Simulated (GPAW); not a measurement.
InGaAs2:

```
In As Ga
1.0
     4.22500    0.00000    0.00000
     0.00000    4.22500    0.00000
     0.00000    0.00000    5.96215
In As Ga
1 2 1
Direct
  0.00000 0.00000 0.50000
  0.00000 0.50000 0.23153
  0.50000 0.00000 0.76848
  0.50000 0.50000 0.00000
```

The cell comes from a database or a generator and needn't be the stable form of this composition.

| Item | Value |
| --- | --- |
| Program | GPAW 26.7.0 |
| Task | relaxation of cell and atoms |
| Functional | PBEsol |
| Potentials or basis | PAW data sets generated in the run's folder for this functional |
| Cutoff | 600 eV |
| Basis | pw |
| k mesh | 6 × 6 × 4 |
| Occupations | fermi-dirac, width 0.05 eV |
| Spin | no spin polarisation |

At the start: pressure -2.4 GPa; volume 26.61 Å³/atom.

Q: Where does the relaxation end?

A: Over 6 steps the energy falls by 8.8 meV/atom and the volume is 25.50 Å³/atom (-4.2 %); space group P-4m2 (No. 115, to 0.05 Å).

Step by step:
```tsv
step	energy change (eV)	largest force (eV/Å)	pressure (GPa)	volume (Å³)
1	0.0000	0.0441	-2.44	106.43
2	-0.0067	0.0351	-2.22	105.97
3	-0.0348	0.0493	0.13	101.75
4	-0.0350	0.0369	-0.02	101.99
5	-0.0351	0.0281	-0.04	102.01
6	-0.0352	0.0024	-0.03	101.99
```

Final structure:
```xyz
4
Lattice="4.1626 0.0000 0.0000 0.0000 4.1626 0.0000 0.0000 0.0000 5.8863" Properties=species:S:1:pos:R:3 pbc="T T T"
In    0.0000    0.0000    2.9431
As    0.0000    2.0813    1.3642
As    2.0813    0.0000    4.5220
Ga    2.0813    2.0813    0.0000
```

Caveat: the real-space grid changes only in steps as the cell moves.

The PBEsol cell relaxation behind this (4 atoms in its input) needed 3.6 min of wall time on one thread of AMD EPYC 7R43 (Zen 3). The host was shared with other jobs, which can slow a run.
